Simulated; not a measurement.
# PtRh under changes of volume

One of the cells (14.557 Å³/atom); the others are scaled copies at fixed shape and fractional positions:

```
Pt Rh
1.0
     1.37026    0.79112    4.47624
    -1.37026    0.79112    4.47624
     0.00000   -1.58224    4.47624
Pt Rh
1 1
Direct
  0.00000 0.00000 0.00000
  0.50000 0.50000 0.50000
```

The cell comes from a database or a generator and needn't be the stable form of this composition.

```yaml
Program: an electronic-structure code
Functional: PBE
Potentials_or_basis: built-in PAW
Cutoff: "420 eV (not typed: the program's choice for these potentials)"
k_mesh: 11 × 11 × 11
Occupations: fermi-dirac, width 0.05 eV
Spin: no spin polarisation
```

```csv
volume (Å³/atom),energy over the lowest point (meV/atom),pressure (GPa)
13.684,85.02,25.7
13.975,45.69,18.1
14.266,19.40,11.3
14.557,4.60,5.4
14.848,0.00,0.1
15.140,?,?
15.431,16.72,-8.6
```

**Question.** What does the run at 15.140 Å³/atom give?

**Answer.** Energy over the lowest point 4.39 meV/atom; pressure -4.5 GPa.

Worked out: A Birch-Murnaghan fit of order 3 (a polynomial in V^(-2/3)) to the other rows has its minimum at 14.85 Å³/atom with B0 = V·E''(V) = 252 GPa and B' = 5.3 at fixed shape and positions, which overstates the stiffness. It gives 4.39 meV/atom at 15.140 Å³/atom, against the run's 4.39, and -dE/dV = -4.7 GPa, against -4.5.

Energies are extrapolated to zero smearing.

Run times: 7 timed runs behind this (PBE single point; inputs of 2 atoms) needed 2.2 to 3.5 s of wall time each (median 2.3 s), on 2 threads of Arm Neoverse V1. Launch command: `dft run input.yaml --threads 2 --pin off --max-ram 5120MiB --backend cpu --events-out ev --progress --plain --runs-dir out`. The hosts were shared, and the program was a development build.
